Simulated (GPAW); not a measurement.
# CrB (Cmcm) in GPAW: single point with LDA

Aim: the single point of CrB with LDA.

Everything below comes from runs of GPAW 26.7.0. Logs are shortened: lines on timing, memory, paths and dates and some standing lists are left out, and cuts for length are marked. The log counts tension as positive stress, the text compression.

## 1. The crystal as given

Symmetry: Cmcm, No. 63, orthorhombic system. The conventional cell has a = 2.969 Å, b = 7.858 Å, c = 2.932 Å, α = 90.00°, β = 90.00°, γ = 90.00°. Around Cr (site symmetry m2m) lie 7 B at 2.18 to 2.28 Å. Around B (site symmetry m2m) lie 2 B at 1.79 Å.

## 2. Single point, LDA, collinear spin, ferromagnetic start

The input, run.py:

```python
from ase import Atoms
from ase.dft.bandgap import bandgap
from ase.io import write
from ase.units import GPa
from gpaw import GPAW, PW

atoms = Atoms(['Cr', 'Cr', 'B', 'B'],
              cell=[[1.4845, -3.929, 0.0],
                    [1.4845, 3.929, 0.0],
                    [0.0, 0.0, 2.932]],
              scaled_positions=[[0.1445, 0.8555, 0.25],
                                [0.8555, 0.1445, 0.75],
                                [0.435, 0.565, 0.25],
                                [0.565, 0.435, 0.75]],
              pbc=True)
atoms.set_initial_magnetic_moments([4.0, 4.0, 0.0, 0.0])

calc = GPAW(mode=PW(600),
            xc='LDA',
            kpts={'size': (8, 8, 7), 'gamma': True},
            occupations={'name': 'fermi-dirac', 'width': 0.05},
            nbands=23,
            maxiter=120,
            txt='gpaw.txt')
atoms.calc = calc
energy = atoms.get_potential_energy()
forces = atoms.get_forces()
stress = atoms.get_stress()
calc.write('gs.gpw')
write('result.traj', atoms)
print(f'Energy: {energy:.6f} eV')
print('Forces (eV/A):')
print(forces.round(4))
print('Stress (GPa):', (stress / GPa).round(3))
print('Moments:', calc.get_magnetic_moments().round(3))
print('Fermi level:', round(calc.get_fermi_level(), 4), 'eV')
print(f'Gap: {bandgap(calc)[0]:.4f} eV, direct: {bandgap(calc, direct=True)[0]:.4f} eV')
```

Potentials or basis: the program's PAW data sets (release 1.2.1) made for this functional, pw.

Launch:

```console
> OMP_NUM_THREADS=1 python run.py
```

gpaw.txt:

```text
__  _  _
 | _ |_)|_||  |
 |__||  | ||/\| - 26.7.0

Input parameters:
  mode=PW(ecut=600.0),
  kpts=MonkhorstPack(size=(8, 8, 7), gamma=True),
  maxiter=120,
  nbands=23,
  occupations=Occupations(name='fermi-dirac', width=0.05),
  xc=XC(name='LDA')

Diagonalizing LCAO Hamiltonian
Converting LCAO to pw mode

         B Cr
       CrB

Atoms  # Å, Bohr magnetons
|   | symbol |        x |         y |        z |    initial magnetic moments |
|---|--------|----------|-----------|----------|-----------------------------|
| 0 |     Cr | 1.484500 |  2.793519 | 0.733000 | ( 0.0000,  0.0000,  4.0000) |
| 1 |     Cr | 1.484500 | -2.793519 | 2.199000 | ( 0.0000,  0.0000,  4.0000) |
| 2 |      B | 1.484500 |  0.510770 | 0.733000 | ( 0.0000,  0.0000,  0.0000) |
| 3 |      B | 1.484500 | -0.510770 | 2.199000 | ( 0.0000,  0.0000,  0.0000) |

Unit cell  # Å
| periodic |        x |         y |        z |  lengths |     angles |
|----------|----------|-----------|----------|----------|------------|
|      yes | 1.484500 | -3.929000 | 0.000000 | 4.200093 |  90.000000 |
|      yes | 1.484500 |  3.929000 | 0.000000 | 4.200093 |  90.000000 |
|      yes | 0.000000 |  0.000000 | 2.932000 | 2.932000 | 138.603710 |

Number of symmetries: 4
Symmetry operations  # r_c * U_cc + t_c -> r_c
|   | kind |            matrix            |
|---|------|------------------------------|
| 0 |  E   |  1, 0, 0,  0, 1, 0,  0, 0, 1 |
| 1 |  C2  |  0, 1, 0,  1, 0, 0,  0, 0,-1 |
| 2 |  σ   |  0,-1, 0, -1, 0, 0,  0, 0, 1 |
| 3 |  i   | -1, 0, 0,  0,-1, 0,  0, 0,-1 |

BZ-sampling:
  Number of BZ points: 448
  Number of IBZ points: 129

  Monkhorst-Pack size: [8, 8, 7]
  Monkhorst-Pack shift: [0.0625, 0.0625, 0.0]

K-points  # in reciprocal-cell coordinates
|     |                                coordinates |     weight |
|-----|--------------------------------------------|------------|
|   0 | (  0.00000000,   0.00000000,   0.00000000) | 0.00223214 |
|   1 | (  0.00000000,   0.00000000,   0.14285714) | 0.00446429 |
|   2 | (  0.00000000,   0.00000000,   0.28571429) | 0.00446429 |
|   3 | (  0.00000000,   0.00000000,   0.42857143) | 0.00446429 |
|   4 | (  0.12500000,  -0.12500000,  -0.42857143) | 0.00446429 |
|   5 | (  0.12500000,  -0.12500000,  -0.28571429) | 0.00446429 |
|   6 | (  0.12500000,  -0.12500000,  -0.14285714) | 0.00446429 |
|   7 | (  0.12500000,  -0.12500000,   0.00000000) | 0.00446429 |
|   8 | (  0.12500000,  -0.12500000,   0.14285714) | 0.00446429 |
|   9 | (  0.12500000,  -0.12500000,   0.28571429) | 0.00446429 |
| ... |                                            |            |
| 128 | (  0.50000000,   0.50000000,   0.42857143) | 0.00446429 |

Plane wave coefficients: 1158
Cutoff: 600.0 eV

Spin-components: 2 (collinear spins)
Bands:           23
Projectors:      22
Spin-degeneracy: 1
Datatype:        complex128

Parallelization:
  kpt:    1
  domain: 1
  band:   1

Density:
  Valence electrons: 18.0
  Components: 2
  Grid points: [24 24 18]
  Charge: 0.0  # |e|

Potential:
  Grid points: [24 24 18]

species:
  Cr:
    name:    Chromium
    Z:       24.0
    valence: 6
    core:    18
    charge:  0.0  # [|e|]
    compensation charges:
      type: gauss
      rc: 0.35  # [Å]
      lmax: 2
    cutoffs:
      filter: 2.14  # [Å]
      core: 3.04  # [Å]
    projectors
    | kind |    occ | energy [eV] | rcut [Å] |
    |------|--------|-------------|----------|
    |   4s |  1.000 |      -4.191 |    1.164 |
    |   4p |  0.000 |      -1.079 |    1.217 |
    |   3d |  5.000 |      -3.128 |    1.111 |
    |    s |        |      23.021 |    1.164 |
    |    p |        |      26.132 |    1.217 |
    |    d |        |      24.083 |    1.111 |

    Using partial waves for Cr as LCAO basis

  B:
    name:    Boron
    Z:       5.0
    valence: 3
    core:    2
    charge:  0.0  # [|e|]
    compensation charges:
      type: gauss
      rc: 0.20  # [Å]
      lmax: 2
    cutoffs:
      filter: 1.14  # [Å]
      core: 1.42  # [Å]
    projectors
    | kind |    occ | energy [eV] | rcut [Å] |
    |------|--------|-------------|----------|
    |   2s |  2.000 |      -9.383 |    0.635 |
    |   2p |  1.000 |      -3.714 |    0.635 |
    |    s |        |      17.828 |    0.635 |
    |    p |        |      23.498 |    0.635 |
    |    d |        |       0.000 |    0.635 |

    Using partial waves for B as LCAO basis

Reference energy: -58378.595291  # eV

eigensolver:
  PPCG
  Converge bands: occupied
  niter=2

density mixing:
  MSR1-Mixer
  Pratt-step length: 0.05
  Maximum mixing coefficient: 0.75
  Old densities: 10
  SVD Regularization: 0.005
  Good broyden scale: 1.0
  Trust region scale: 1.0
  Backstep threshold: 4.0
  History deletion threshold: 6.0
  Fourier metric: weight=20.0, sigma=0.015

occupation numbers:
  Fermi-Dirac:
    width: 0.0500  # eV

poisson solver:
  ecut: 4800.0  # eV

xc functional:
  name: None

convergence criteria:
- Maximum [total energy] change in last 3 cyles: 0.0005 eV / valence electron
- Maximum integral of absolute [dens]ity change: 0.0001 electrons / valence electron
- Maximum integral of absolute [eigenst]ate change: 4e-08 eV^2 / valence electron
maximum number of iterations: 120

SCF iterations
|iter     | |      energy | eigst |  dens |  magmom |
|---------|-|-------------|-------|-------|---------|
|iter:   1| |  -36.785177 | +0.48 |       |  +7.9954|
|iter:   2| |  -36.591408 | -1.58 | -0.39 |  +7.7408|
|iter:   3| |  -37.288327 | -1.33 | -0.44 |  +5.0103|
|iter:   4| |  -38.006102 | -1.35 | -0.74 |  +2.0180|
|iter:   5| |  -38.109139 | -1.63 | -1.16 |  +0.5554|
|iter:   6| |  -38.156804 | -2.04 | -1.38 |  -0.2773|
|iter:   7| |  -38.170023 | -2.66 | -1.61 |  -0.1516|
|iter:   8| |  -38.170457 | -3.67 | -2.05 |  -0.0082|
|iter:   9| |  -38.170635c| -4.40 | -2.59 |  -0.0125|
|iter:  10| |  -38.170637c| -5.39 | -3.07 |  +0.0050|
|iter:  11| |  -38.170637c| -6.32 | -3.62 |  +0.0019|
|iter:  12| |  -38.170638c| -7.13 | -3.98 |  +0.0007|
|iter:  13| |  -38.170638c| -7.63c| -4.44c|  +0.0001|

Converged in 13 steps
Energy contributions relative to reference atoms: (reference = -58378.595291)

Energy contributions:
  Kinetic:         -20.327345
  Coulomb:           9.946554
  Zero:              0.274967
  External:          0.000000
  Xc:              -28.053380
  Entropy:          -0.022869
  Spinorbit:         0.000000
  ----------------------------
  Free energy:     -38.182072
  Extrapolated:    -38.170638

dipole moment: (0.000035, -0.000000, 0.000035)  # |e|*Ang

Total magnetic moment: (0.000000, 0.000000, 0.000115)

Local magnetic moments
|        x |        y |        z |
|----------|----------|----------|
| 0.000000 | 0.000000 | 0.000036 |  # Cr   0
| 0.000000 | 0.000000 | 0.000036 |  # Cr   1
| 0.000000 | 0.000000 | 0.000005 |  # B    2
| 0.000000 | 0.000000 | 0.000005 |  # B    3

Fermi level: 11.549
Eigenvalues  # (at kpt = [0.000, 0.000, 0.000])
| band index |      eig [eV] | occ [0-1] |      eig [eV] | occ [0-1] |
|------------|---------------|-----------|---------------|-----------|
|          0 |        -1.412 |     1.000 |        -1.412 |     1.000 |
|        ... |               |           |               |           |
|          2 |         7.786 |     1.000 |         7.786 |     1.000 |
|          3 |         8.054 |     1.000 |         8.054 |     1.000 |
|          4 |         8.279 |     1.000 |         8.279 |     1.000 |
|          5 |         8.474 |     1.000 |         8.474 |     1.000 |
|          6 |         9.814 |     1.000 |         9.814 |     1.000 |
|          7 |        10.779 |     1.000 |        10.779 |     1.000 |
|          8 |        11.286 |     0.995 |        11.286 |     0.995 |
|          9 |        11.439 |     0.902 |        11.439 |     0.902 |
|         10 |        11.890 |     0.001 |        11.890 |     0.001 |
|         11 |        12.113 |     0.000 |        12.113 |     0.000 |
|         12 |        12.668 |     0.000 |        12.668 |     0.000 |
|         13 |        15.428 |     0.000 |        15.428 |     0.000 |
|         14 |        16.287 |     0.000 |        16.287 |     0.000 |
|         15 |        17.242 |     0.000 |        17.243 |     0.000 |
|         16 |        17.344 |     0.000 |        17.344 |     0.000 |
|         17 |        17.359 |     0.000 |        17.358 |     0.000 |
|        ... |               |           |               |           |
|         22 |        22.097 |     0.000 |        20.989 |     0.000 |

No gap
No difference between direct/indirect transitions

Forces  # eV/Ang
|       x |        y |        z |
|---------|----------|----------|
| 0.00000 |  0.05651 | -0.00000 |  # Cr   0
| 0.00000 | -0.05651 |  0.00000 |  # Cr   1
| 0.00000 | -0.10842 | -0.00000 |  # B    2
| 0.00000 |  0.10842 |  0.00000 |  # B    3

Stress tensor  # eV/Ang^3
|        x |         y |         z |
|----------|-----------|-----------|
| 0.145340 |  0.000000 |  0.000000 |
| 0.000000 |  0.124602 | -0.000000 |
| 0.000000 | -0.000000 |  0.130249 |

# Writing to gs.gpw (mode='')
```

Run time: 2.6 min. Hardware: 1 thread of Intel Xeon Platinum 8488C (Sapphire Rapids), shared host; peak memory 0.3 GiB.

Results:

| Item | Value |
| --- | --- |
| Free energy | -38.1821 eV |
| Pressure | -21.4 GPa |
| Largest force | 0.108 eV/Å |
| Band gap on the k mesh | none (metal or under the smearing width) |
| Net moment | 0.00 μB per cell |

Forces on the atoms (eV/Å):
```
Cr   0.000  0.057  0.000
Cr   0.000 -0.057  0.000
B    0.000 -0.108  0.000
B    0.000  0.108  0.000
```

Stress tensor (GPa, compression positive):
```
-23.29   0.00   0.00
  0.00 -19.96   0.00
  0.00   0.00 -20.87
```

Caveat: the cutoff is short for stress and forces, so pressures can be off by a GPa or more; the starting moments collapsed, and a magnetic state may lie lower; so large a pressure means that the cell lies far from this level's equilibrium, or that cutoff or potentials fall short.
